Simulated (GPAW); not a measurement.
# MoS2 (P-3m1) in GPAW: notebook

The runs below take MoS2 through single point, with PBE+U, r2SCAN.

Everything below comes from runs of GPAW 26.7.0. Logs are shortened: lines on timing, memory, paths and dates and some standing lists are left out, and cuts for length are marked. The log counts tension as positive stress, the text compression.

### 1 Starting point

It takes space group P-3m1 (No. 164, trigonal). The conventional cell has a = 3.227 Å, b = 3.227 Å, c = 6.312 Å, α = 90.00°, β = 90.00°, γ = 120.00°. Around Mo (site symmetry -3m) lie 6 S at 2.42 Å. Around S (site symmetry 3m) lie 3 Mo at 2.42 Å.

Measurements of this composition are mostly on another form, of space group No. 194.

### 2 Single point, PBE+U

run.py reads:

```python
from ase import Atoms
from ase.dft.bandgap import bandgap
from ase.io import write
from ase.units import GPa
from gpaw import GPAW, PW

atoms = Atoms(['Mo', 'S', 'S'],
              cell=[[3.2274645616, 0.0, 0.0],
                    [-1.6137322808, 2.7950663001, 0.0],
                    [0.0, 0.0, 6.31247342]],
              scaled_positions=[[0.0, 0.0, 0.5],
                                [0.6666666667, 0.3333333333, 0.74468068],
                                [0.3333333333, 0.6666666667, 0.25531932]],
              pbc=True)

calc = GPAW(mode=PW(500),
            xc='PBE',
            kpts={'size': (8, 8, 4), 'gamma': True},
            occupations={'name': 'fermi-dirac', 'width': 0.05},
            setups={'Mo': ':d,4.0'},
            nbands=25,
            maxiter=120,
            txt='gpaw.txt')
atoms.calc = calc
energy = atoms.get_potential_energy()
forces = atoms.get_forces()
stress = atoms.get_stress()
calc.write('gs.gpw')
write('result.traj', atoms)
print(f'Energy: {energy:.6f} eV')
print('Forces (eV/A):')
print(forces.round(4))
print('Stress (GPa):', (stress / GPa).round(3))
print('Fermi level:', round(calc.get_fermi_level(), 4), 'eV')
print(f'Gap: {bandgap(calc)[0]:.4f} eV, direct: {bandgap(calc, direct=True)[0]:.4f} eV')
```

Potentials or basis: GPAW PAW data sets (gpaw-data 1.2.1), pw.

The run is started by

```bash
> OMP_NUM_THREADS=1 python run.py
```

gpaw.txt:

```text
__  _  _
 | _ |_)|_||  |
 |__||  | ||/\| - 26.7.0

Input parameters:
  mode=PW(ecut=500.0),
  kpts=MonkhorstPack(size=(8, 8, 4), gamma=True),
  maxiter=120,
  nbands=25,
  occupations=Occupations(name='fermi-dirac', width=0.05),
  setups={'Mo': ':d,4.0'},
  xc=XC(name='PBE')

Diagonalizing LCAO Hamiltonian
Converting LCAO to pw mode

            S

       Mo
         S

Atoms  # Å, Bohr magnetons
|   | symbol |         x |        y |        z |    initial magnetic moments |
|---|--------|-----------|----------|----------|-----------------------------|
| 0 |     Mo |  0.000000 | 0.000000 | 3.156237 | ( 0.0000,  0.0000,  0.0000) |
| 1 |      S |  1.613732 | 0.931689 | 4.700777 | ( 0.0000,  0.0000,  0.0000) |
| 2 |      S | -0.000000 | 1.863378 | 1.611696 | ( 0.0000,  0.0000,  0.0000) |

Unit cell  # Å
| periodic |         x |        y |        z |  lengths |     angles |
|----------|-----------|----------|----------|----------|------------|
|      yes |  3.227465 | 0.000000 | 0.000000 | 3.227465 |  90.000000 |
|      yes | -1.613732 | 2.795066 | 0.000000 | 3.227465 |  90.000000 |
|      yes |  0.000000 | 0.000000 | 6.312473 | 6.312473 | 120.000000 |

Number of symmetries: 12
Symmetry operations  # r_c * U_cc + t_c -> r_c
|    | kind |            matrix            |
|----|------|------------------------------|
|  0 |  σ   |  1, 1, 0,  0,-1, 0,  0, 0, 1 |
|  1 |  S6  |  1, 1, 0, -1, 0, 0,  0, 0,-1 |
|  2 |  E   |  1, 0, 0,  0, 1, 0,  0, 0, 1 |
|  3 |  C2  |  1, 0, 0, -1,-1, 0,  0, 0,-1 |
|  4 |  C2  |  0, 1, 0,  1, 0, 0,  0, 0,-1 |
|  5 |  C3  |  0, 1, 0, -1,-1, 0,  0, 0, 1 |
|  6 |  S6  |  0,-1, 0,  1, 1, 0,  0, 0,-1 |
|  7 |  σ   |  0,-1, 0, -1, 0, 0,  0, 0, 1 |
|  8 |  σ   | -1, 0, 0,  1, 1, 0,  0, 0, 1 |
|  9 |  i   | -1, 0, 0,  0,-1, 0,  0, 0,-1 |
| 10 |  C3  | -1,-1, 0,  1, 0, 0,  0, 0, 1 |
| 11 |  C2  | -1,-1, 0,  0, 1, 0,  0, 0,-1 |

BZ-sampling:
  Number of BZ points: 256
  Number of IBZ points: 35

  Monkhorst-Pack size: [8, 8, 4]
  Monkhorst-Pack shift: [0.0625, 0.0625, 0.125]

K-points  # in reciprocal-cell coordinates
|     |                                coordinates |     weight |
|-----|--------------------------------------------|------------|
|   0 | (  0.00000000,   0.00000000,   0.00000000) | 0.00390625 |
|   1 | (  0.00000000,   0.00000000,   0.25000000) | 0.00781250 |
|   2 | (  0.00000000,   0.00000000,   0.50000000) | 0.00390625 |
|   3 | (  0.12500000,   0.00000000,  -0.25000000) | 0.02343750 |
|   4 | (  0.12500000,   0.00000000,   0.00000000) | 0.02343750 |
|   5 | (  0.12500000,   0.00000000,   0.25000000) | 0.02343750 |
|   6 | (  0.12500000,   0.00000000,   0.50000000) | 0.02343750 |
|   7 | (  0.25000000,  -0.12500000,   0.00000000) | 0.02343750 |
|   8 | (  0.25000000,  -0.12500000,   0.25000000) | 0.04687500 |
|   9 | (  0.25000000,  -0.12500000,   0.50000000) | 0.02343750 |
| ... |                                            |            |
|  34 | (  0.50000000,   0.50000000,   0.50000000) | 0.01171875 |

Plane wave coefficients: 1464
Cutoff: 500.0 eV

Spin-components: 1 (collinear spins)
Bands:           25
Projectors:      16
Spin-degeneracy: 2
Datatype:        complex128

Parallelization:
  kpt:    1
  domain: 1
  band:   1

Density:
  Valence electrons: 26.0
  Components: 1
  Grid points: [18 18 35]
  Charge: 0.0  # |e|

Potential:
  Grid points: [18 18 35]

species:
  Mo:
    name:    Molybdenum
    Z:       42.0
    valence: 14
    core:    28
    charge:  0.0  # [|e|]
    Hubbard: {U: 4.0,  # eV
              l: 2,
              scale: True}
    compensation charges:
      type: gauss
      rc: 0.38  # [Å]
      lmax: 2
    cutoffs:
      filter: 2.16  # [Å]
      core: 1.42  # [Å]
    projectors
    | kind |    occ | energy [eV] | rcut [Å] |
    |------|--------|-------------|----------|
    |   4s |  2.000 |     -64.307 |    1.238 |
    |   5s |  1.000 |      -4.084 |    1.238 |
    |   4p |  6.000 |     -38.491 |    1.296 |
    |   5p |  0.000 |      -1.044 |    1.296 |
    |   4d |  5.000 |      -3.754 |    1.296 |
    |    d |        |      23.458 |    1.296 |

    Using partial waves for Mo as LCAO basis

  S:
    name:    Sulfur
    Z:       16.0
    valence: 6
    core:    10
    charge:  0.0  # [|e|]
    compensation charges:
      type: gauss
      rc: 0.24  # [Å]
      lmax: 2
    cutoffs:
      filter: 1.77  # [Å]
      core: 1.66  # [Å]
    projectors
    | kind |    occ | energy [eV] | rcut [Å] |
    |------|--------|-------------|----------|
    |   3s |  2.000 |     -17.254 |    0.974 |
    |   3p |  4.000 |      -7.008 |    0.979 |
    |    s |        |       9.957 |    0.974 |
    |    p |        |      20.203 |    0.979 |
    |    d |        |       0.000 |    0.900 |

    Using partial waves for S as LCAO basis

Reference energy: -131849.312427  # eV

eigensolver:
  PPCG
  Converge bands: occupied
  niter=2

density mixing:
  MSR1-Mixer
  Pratt-step length: 0.05
  Maximum mixing coefficient: 0.75
  Old densities: 10
  SVD Regularization: 0.005
  Good broyden scale: 1.0
  Trust region scale: 1.0
  Backstep threshold: 4.0
  History deletion threshold: 6.0
  Fourier metric: weight=20.0, sigma=0.015

occupation numbers:
  Fermi-Dirac:
    width: 0.0500  # eV

poisson solver:
  ecut: 4000.0  # eV

xc functional:
  name: PBE with 2 nearest neighbor stencil

convergence criteria:
- Maximum [total energy] change in last 3 cyles: 0.0005 eV / valence electron
- Maximum integral of absolute [dens]ity change: 0.0001 electrons / valence electron
- Maximum integral of absolute [eigenst]ate change: 4e-08 eV^2 / valence electron
maximum number of iterations: 120

SCF iterations
|iter     | |      energy | eigst |  dens |
|---------|-|-------------|-------|-------|
|iter:   1| |  -18.102416 | +0.35 |       |
|iter:   2| |  -17.455341 | -1.50 | -0.96 |
|iter:   3| |  -16.323101 | -1.21 | -1.03 |
|iter:   4| |  -16.313416 | -2.37 | -1.50 |
|iter:   5| |  -16.321799c| -2.75 | -1.75 |
|iter:   6| |  -16.319498c| -3.46 | -2.04 |
|iter:   7| |  -16.320546c| -4.37 | -2.82 |
|iter:   8| |  -16.321057c| -5.00 | -3.17 |
|iter:   9| |  -16.321254c| -5.93 | -3.52 |
|iter:  10| |  -16.321525c| -5.30 | -3.55 |
|iter:  11| |  -16.321437c| -6.45 | -3.44 |
|iter:  12| |  -16.321564c| -6.06 | -3.56 |
|iter:  13| |  -16.321764c| -5.60 | -3.56 |
|iter:  14| |  -16.321541c| -5.69 | -3.56 |
|iter:  15| |  -16.320631c| -4.11 | -3.57 |
|iter:  16| |  -16.320508c| -4.12 | -3.70 |
|iter:  17| |  -16.320637c| -5.00 | -3.81 |
|iter:  18| |  -16.320646c| -6.39 | -3.96 |
|iter:  19| |  -16.320650c| -7.65c| -4.83c|

Converged in 19 steps
Energy contributions relative to reference atoms: (reference = -131849.312427)

Energy contributions:
  Kinetic:          -1.244848
  Coulomb:          -4.845762
  Zero:             -0.145260
  External:          0.000000
  Xc:              -10.080269
  Entropy:          -0.009023
  Spinorbit:         0.000000
  ----------------------------
  Free energy:     -16.325161
  Extrapolated:    -16.320650

dipole moment: (-6.039938, -10.461480, 0.000002)  # |e|*Ang

Fermi level: 7.520
Eigenvalues  # (at kpt = [0.000, 0.000, 0.000])
| band index |      eig [eV] | occ [0-2] |
|------------|---------------|-----------|
|          0 |       -54.370 |     2.000 |
|        ... |               |           |
|          7 |         3.747 |     2.000 |
|          8 |         3.747 |     2.000 |
|          9 |         5.737 |     2.000 |
|         10 |         6.307 |     2.000 |
|         11 |         6.598 |     2.000 |
|         12 |         6.598 |     2.000 |
[... 8 lines left out ...]
|         21 |        17.693 |     0.000 |
|         22 |        20.378 |     0.000 |
|        ... |               |           |
|         24 |        20.438 |     0.000 |

No gap
No difference between direct/indirect transitions

Forces  # eV/Ang
|        x |       y |        z |
|----------|---------|----------|
|  0.00000 | 0.00000 |  0.00000 |  # Mo   0
| -0.00000 | 0.00000 |  0.22569 |  # S    1
|  0.00000 | 0.00000 | -0.22569 |  # S    2

Stress tensor  # eV/Ang^3
|         x |         y |         z |
|-----------|-----------|-----------|
| -0.009267 |  0.000000 |  0.000000 |
| -0.000000 | -0.009267 |  0.000000 |
|  0.000000 |  0.000000 | -0.015651 |

# Writing to gs.gpw (mode='')
```

Wall time 59 s (1 thread of Arm Neoverse V1, shared host); peak memory 0.16 GiB.

What came out:

```yaml
Free_energy: -16.3252 eV
Pressure: 1.8 GPa
Largest_force: 0.226 eV/Å
Band_gap_on_the_k_mesh: none (metal or under the smearing width)
```

Forces in eV/Å, atoms in the order of the input:
```
Mo   0.000  0.000  0.000
S    0.000  0.000  0.226
S    0.000  0.000 -0.226
```

Stress tensor (GPa, compression positive):
```
1.48 0.00 0.00
0.00 1.48 0.00
0.00 0.00 2.51
```

Caveat: the cutoff is short for stress and forces, so pressures can be off by a GPa or more; this functional lacks dispersion, which binds the layers, so the pressure and a relaxed spacing across them are unreliable; U without spin polarisation on a metal has little footing.

### 3 Single point, r2SCAN

run.py reads:

```python
from ase.dft.bandgap import bandgap
from ase.io import read, write
from ase.units import GPa
from gpaw import GPAW, PW

atoms = read('MoS2.cif')

calc = GPAW(mode=PW(400),
            xc='MGGA_X_R2SCAN+MGGA_C_R2SCAN',
            kpts={'size': (8, 8, 4), 'gamma': True},
            occupations={'name': 'fermi-dirac', 'width': 0.05},
            nbands=25,
            maxiter=120,
            txt='gpaw.txt')
atoms.calc = calc
energy = atoms.get_potential_energy()
forces = atoms.get_forces()
stress = atoms.get_stress()
calc.write('gs.gpw')
write('result.traj', atoms)
print(f'Energy: {energy:.6f} eV')
print('Forces (eV/A):')
print(forces.round(4))
print('Stress (GPa):', (stress / GPa).round(3))
print('Fermi level:', round(calc.get_fermi_level(), 4), 'eV')
print(f'Gap: {bandgap(calc)[0]:.4f} eV, direct: {bandgap(calc, direct=True)[0]:.4f} eV')
```

MoS2.cif reads:

```cif
data_MoS2
_cell_length_a 3.22746456
_cell_length_b 3.22746456
_cell_length_c 6.31247342
_cell_angle_alpha 90.00000000
_cell_angle_beta 90.00000000
_cell_angle_gamma 120.00000000
_space_group_name_H-M_alt 'P-3m1'
_space_group_name_Hall '-P 3 2"'
_space_group_IT_number 164
loop_
_space_group_symop_operation_xyz
'x,y,z'
'-x,-y,-z'
'-y,x-y,z'
'y,-x+y,-z'
'-x+y,-x,z'
'x-y,x,-z'
'y,x,-z'
'-y,-x,z'
'x-y,-y,-z'
'-x+y,y,z'
'-x,-x+y,-z'
'x,x-y,z'
loop_
_atom_site_label
_atom_site_type_symbol
_atom_site_symmetry_multiplicity
_atom_site_Wyckoff_symbol
_atom_site_fract_x
_atom_site_fract_y
_atom_site_fract_z
_atom_site_occupancy
Mo1 Mo 1 b 0.0000000000 0.0000000000 0.5000000000 1
S1 S 2 d 0.6666666667 0.3333333333 0.7446806800 1
```

Potentials or basis: GPAW PAW data sets (gpaw-data 1.2.1), pw.

The run is started by

```bash
> OMP_NUM_THREADS=1 python run.py
```

Run time: 49 s. Hardware: 1 thread of Arm Neoverse V1, shared host; peak memory 0.27 GiB.

The run converged, but some of its settings lie outside the range that counts as converged, so its numbers aren't taken as properties of the crystal.

What came out:

- Free energy: -40.6362 eV
- Pressure: -0.4 GPa
- Largest force: 0.084 eV/Å
- Band gap on the k mesh: none (metal or under the smearing width)

Caveat: the cutoff is short for stress and forces, so pressures can be off by a GPa or more; the PAW data sets were made with another functional, which shifts forces and pressure a little.

### 4 Single point, r2SCAN (volume scaled by 1.04)

run.py: that of step 3 with these lines changed.

```diff
@@ -7,3 +7,3 @@
 
-calc = GPAW(mode=PW(400),
+calc = GPAW(mode=PW(500),
             xc='MGGA_X_R2SCAN+MGGA_C_R2SCAN',
```

MoS2.cif: that of step 3 with these lines changed.

```diff
@@ -1,5 +1,5 @@
 data_MoS2
-_cell_length_a 3.22746456
-_cell_length_b 3.22746456
-_cell_length_c 6.31247342
+_cell_length_a 3.26993607
+_cell_length_b 3.26993607
+_cell_length_c 6.39554181
 _cell_angle_alpha 90.00000000
```

The run is started by

```bash
> OMP_NUM_THREADS=1 python run.py
```

It took 95 s on 1 thread of Arm Neoverse V1, shared host; peak memory 0.29 GiB.

It converged, with:

```
Free energy            : -40.6463 eV
Pressure               : -4.8 GPa
Largest force          : 0.507 eV/Å
Band gap on the k mesh : none (metal or under the smearing width)
```

Forces on the atoms (eV/Å):
```
Mo   0.000  0.000  0.000
S    0.000  0.000 -0.507
S    0.000  0.000  0.507
```

Stress tensor (GPa, compression positive):
```
-4.63  0.00  0.00
 0.00 -4.63  0.00
 0.00  0.00 -5.09
```

Levels at points of the mesh, in eV from the Fermi level:
| k point | band 11 | band 12 | band 13 | band 14 | band 15 | band 16 |
| --- | --- | --- | --- | --- | --- | --- |
| (0.00, 0.00, 0.00) | -0.99 | -0.96 | -0.96 | -0.47 | -0.47 | 3.14 |
| (0.00, 0.00, 0.50) | -0.96 | -0.96 | -0.53 | -0.53 | -0.11 | 3.28 |
| (0.50, 0.50, 0.00) | -3.33 | -1.92 | -1.71 | 0.85 | 1.65 | 3.54 |
| (0.50, 0.50, 0.50) | -2.57 | -2.03 | -1.77 | 0.85 | 1.65 | 3.24 |

Caveat: the cutoff is short for stress and forces, so pressures can be off by a GPa or more; the PAW data sets were made with another functional, which shifts forces and pressure a little.
